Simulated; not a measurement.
## CuPd: how the free axis answers a strain

CuPd, Pm-3m, a = 2.961 Å. The structure is a COD entry; whether it is the stable form wasn't checked. The program: PBEsol, PAW, 420 eV, Γ-centred 18×18×18 mesh on 2 atoms, Gaussian smearing 0.10 eV; no spin polarisation. Series: biaxial strain in the a-b plane, c and atoms relaxed; x is the strain in per cent. y is the change of c in per cent of 2.961 Å.

| x (%) | y (%) |
| --- | --- |
| -3.0 | 5.85 |
| -2.0 | 3.73 |
| -1.0 | 1.78 |
| 0.0 | 0.00 |
| 1.0 | -1.59 |
| 2.0 | -3.08 |
| 3.0 | ? |

Question: Fit y = c1 x + c2 x² to the other rows, say what c1 measures, and predict the missing y.

Answer: Least squares on the rows shown. y = −1.700 x + 0.08295 x². With no stress along c, c1 = −2C12/C11 = -1.700. At −2 the volume would not change at all; a value this near to it means that the crystal resists a change of volume much more than one of shape. At x = 3.0 the fit asked for gives -4.35 %. The run gave -4.53 %, so the fit is 0.18 % too high, 1.7 % of the span of the series, against an rms of 0.01 % on the fitted rows. The row lies outside the fitted range. With a term in x³ added, a fit to the same known rows predicts -4.39 %, which recovers part of the miss; the known rows don't hold the rest.

Wall times with 2 atoms in the input, where recorded: PBEsol single point, 6.1 s; PBEsol cell relaxation (6 runs), 76 s to 2.1 min each. They ran on one thread of Arm Neoverse V2. The times give a sense of scale, and aren't a controlled comparison. The hosts were shared with other jobs. The program was a development build.
